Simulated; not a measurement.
# All-electron card of NaIn

```
Na In
1.0
     0.00000    3.65796    3.65796
     3.65796    0.00000    3.65796
     3.65796    3.65796    0.00000
Na In
2 2
Direct
  0.00000 0.00000 0.00000
  0.25000 0.25000 0.25000
  0.50000 0.50000 0.50000
  0.75000 0.75000 0.75000
```

Atom numbers follow the list: Na1, Na2, In3, In4.

The conventional cell has a = 7.316 Å, b = 7.316 Å, c = 7.316 Å, α = 90.00°, β = 90.00°, γ = 90.00°. Around Na (atom 1) lie 4 Na at 3.17 Å and 4 In at 3.17 Å. In (atom 3) has 4 In at 3.17 Å and 4 Na at 3.17 Å as nearest neighbours.

Structure from Materials Project entry mp-20628 (possibly hypothetical), not relaxed further.

No spin–orbit coupling, which matters for the heavy atoms here.

All numbers are computed: DFT, r2SCAN, all-electron LAPW, scalar-relativistic; DFT, r2SCAN, PAW with the program's default frozen-core files, scalar-relativistic.

For LAPW: a Γ-centred 9×9×9 k mesh, Fermi–Dirac smearing of 0.05 eV, basis error target 1 meV/atom, no spin polarisation. PAW takes a cutoff of 500 eV at this cell (files made with PBE, cores remade for this functional). The runs share mesh, smearing and spin set-up. Values come from LAPW unless marked.

```
Pressure at this cell                                                                                                  : 0.12 GPa
Band gap                                                                                                               : none: bands cross the Fermi level, a metal
Density of states at the Fermi level (0.2 eV bin)                                                                      : 0.41 states/eV per cell
Löwdin charges (with 0.04 e of the cell spilling out of the atomic basis, so their sizes and signs hang on that basis) : Na1 0.73, In3 -0.71 e
Bader charges (from the PAW run)                                                                                       : Na1 +0.78, In3 -0.78 e
Volume per atom                                                                                                        : 24.47 Å³
```

Cost: of two timed runs behind this (inputs of 4 atoms), the shorter needed 51 s of wall time and the longer 66 s, on one thread of Arm Neoverse V1. Launch command: `dft run input.yaml --threads 1 --pin off --max-ram 4096MiB --backend cpu --events-out ev --progress --plain --runs-dir out`. The hosts were shared, so the times are rough. The program was a development build.
